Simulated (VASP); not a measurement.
Here is a VASP 6.6.1 calculation.

The input INCAR:

```
SYSTEM = TiSi
  ALGO = Fast
  EDIFF = 1E-6
  ENCUT = 520
  GGA = PS
  ISIF = 2
  ISMEAR = -1
  LASPH = .TRUE.
  LCHARG = .FALSE.
  LDAU = .TRUE.
  LDAUJ = 0 0
  LDAUL = 2 -1
  LDAUPRINT = 1
  LDAUTYPE = 2
  LDAUU = 5 0
  LMAXMIX = 4
  LREAL = .FALSE.
  LWAVE = .FALSE.
  NELM = 100
  PREC = Accurate
  SIGMA = 0.05
```

The input KPOINTS:

```
k-points
0
G
  7 10 10
  0 0 0
```

The input POSCAR:

```
TiSi
1.0
    3.7989490000      0.0000000000      0.0000000000
    0.0000000000      1.8066970000      2.1394810000
    0.0000000000     -1.8066970000      2.1394810000
Ti Si
1 1
Direct
    0.0000000000      0.0448360000      0.0448360000
    0.5000000000      0.5566640000      0.5566640000
```

Potentials or basis: VASP PAW PBE potentials, release 64 (Ti_sv, Si).

Launch:

```sh
$ cat potpaw_PBE.64/Ti_sv/POTCAR potpaw_PBE.64/Si/POTCAR > POTCAR
$ mpirun -np 1 vasp_std > vasp.out
```

Task: Estimate the band gap on the k mesh.

Result: None (metal or under the smearing width).

Task: What does it give for the pressure?

Result: 4.4 GPa.

Task: Estimate the largest force.

Result: 0.059 eV/Å.

Eigenvalues of the final occupation matrices:
```
    site  spin  trace               eigenvalues
site 1 d     1   0.95  0.09 0.12 0.18 0.19 0.36
site 1 d     2   0.95  0.09 0.12 0.18 0.19 0.36
```

Caveat: the PAW data sets were made with another functional, which shifts forces and pressure a little; U without spin polarisation on a metal has little footing; the U is typed as a test and isn't derived for this compound.

Cost: the PBEsol+U single point behind this (2 atoms in its input) took 84 s on one MPI rank of Intel Xeon Platinum 8488C (Sapphire Rapids). The host was shared, so the time is rough.
